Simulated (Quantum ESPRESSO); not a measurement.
A calculation with Quantum ESPRESSO 7.5 of CuCl2 (native input, structure typed inline):

The input pw.in:

```
&CONTROL
  calculation = 'scf'
  prefix = 'pwscf'
  outdir = './tmp'
  pseudo_dir = './pseudo'
  tprnfor = .true.
  tstress = .true.
  disk_io = 'low'
/
&SYSTEM
  ibrav = 0
  celldm(1) = 8
  nat = 3
  ntyp = 2
  ecutwfc = 56
  ecutrho = 448
  nbnd = 24
  occupations = 'smearing'
  smearing = 'fd'
  degauss = 0.00367493
/
&ELECTRONS
  conv_thr = 6d-10
  electron_maxstep = 120
  mixing_beta = 0.5
/
ATOMIC_SPECIES
Cu    63.5460 cu_pbesol_v1.2.uspp.F.UPF
Cl    35.4500 cl_pbesol_v1.4.uspp.F.UPF
CELL_PARAMETERS alat
 -0.5326332449559   0.5326332449559   1.6204172389373
  0.5326332449559  -0.5326332449559   1.6204172389373
  0.5326332449559   0.5326332449559  -1.6204172389373
ATOMIC_POSITIONS crystal
Cu     0.0000000000    0.0000000000    0.0000000000
Cl     0.0000000000    0.5000000000    0.5000000000
Cl     0.5000000000    0.0000000000    0.5000000000
K_POINTS automatic
8 8 8 0 0 0
```

Contents of pp_density.in:

```
&INPUTPP
  prefix = 'pwscf'
  outdir = './tmp'
  filplot = 'density.dat'
  plot_num = 0
/
&PLOT
  nfile = 1
  filepp(1) = 'density.dat'
  iflag = 3
  output_format = 6
  fileout = 'density.cube'
/
```

pp_potential.in

```
&INPUTPP
  prefix = 'pwscf'
  outdir = './tmp'
  filplot = 'potential.dat'
  plot_num = 11
/
&PLOT
  nfile = 1
  filepp(1) = 'potential.dat'
  iflag = 3
  output_format = 6
  fileout = 'potential.cube'
/
```

Potentials or basis: GBRV 1.5 PBEsol.

The run is started by

```bash
$ OMP_NUM_THREADS=1 mpirun -n 2 pw.x -nk 2 -in pw.in > pw.out
$ OMP_NUM_THREADS=1 mpirun -n 1 pp.x -in pp_density.in > pp_density.out
$ OMP_NUM_THREADS=1 mpirun -n 1 pp.x -in pp_potential.in > pp_potential.out
```

Measurements of this composition are mostly on another form, of space group No. 12.

Q: Write the same calculation in another form: ASE script, structure typed inline.

A: As run:

Contents of run.py:

```python
import numpy as np
from ase.calculators.espresso import Espresso, EspressoProfile
from ase import Atoms

atoms = Atoms(['Cu', 'Cl', 'Cl'],
              cell=[[-2.254859, 2.254859, 6.859903], [2.254859, -2.254859, 6.859903], [2.254859, 2.254859, -6.859903]],
              scaled_positions=[[0.0, 0.0, 0.0], [0.0, 0.5, 0.5], [0.5, 0.0, 0.5]],
              pbc=True)

input_data = {
    'control': {'calculation': 'scf', 'prefix': 'pwscf', 'outdir': './tmp', 'tprnfor': True, 'tstress': True, 'disk_io': 'nowf'},
    'system': {'ecutwfc': 56.0, 'ecutrho': 448.0, 'nbnd': 24, 'occupations': 'smearing', 'smearing': 'fd', 'degauss': 0.00367493},
    'electrons': {'conv_thr': 6e-10, 'electron_maxstep': 120, 'mixing_beta': 0.5},
}
pseudopotentials = {'Cl': 'cl_pbesol_v1.4.uspp.F.UPF', 'Cu': 'cu_pbesol_v1.2.uspp.F.UPF'}
profile = EspressoProfile(command='mpirun -n 2 pw.x -nk 2', pseudo_dir='pseudo')
dft = Espresso(profile=profile, input_data=input_data, pseudopotentials=pseudopotentials, kpts=(8, 8, 8), koffset=(0, 0, 0))
atoms.calc = dft

print(f'energy {atoms.get_potential_energy():.8f} eV')
print('forces (eV/A)')
print(np.round(atoms.get_forces(), 6))
print('stress (eV/A^3, Voigt)')
print(np.round(atoms.get_stress(), 8))
print(f'Fermi level {dft.get_fermi_level():.4f} eV')
```

Potentials or basis: GBRV 1.5 PBEsol.

Run with:

```console
$ OMP_NUM_THREADS=1 python run.py
```

Both were run:

|  | native input, structure typed inline | ASE script, structure typed inline |
| --- | --- | --- |
| Pressure | -0.9 GPa | -0.9 GPa |
| Band gap on the k mesh | none (metal or under the smearing width) | none (metal or under the smearing width) |

Keys that steer only the numerical path or the files written may differ.

Caveat: an odd number of electrons without spin polarisation forces a metal; a magnetic or distorted state may lie lower; the run has no spin polarisation; semilocal functionals often make such compounds metallic where correlation or magnetic order opens a gap, which also shifts bond lengths.

Timing: of two timed runs behind this (PBEsol single point; inputs of 3 atoms), the shorter needed 4.3 min of wall time and the longer 4.5 min, on 2 MPI ranks of Arm Neoverse V2. The hosts were shared with other jobs.
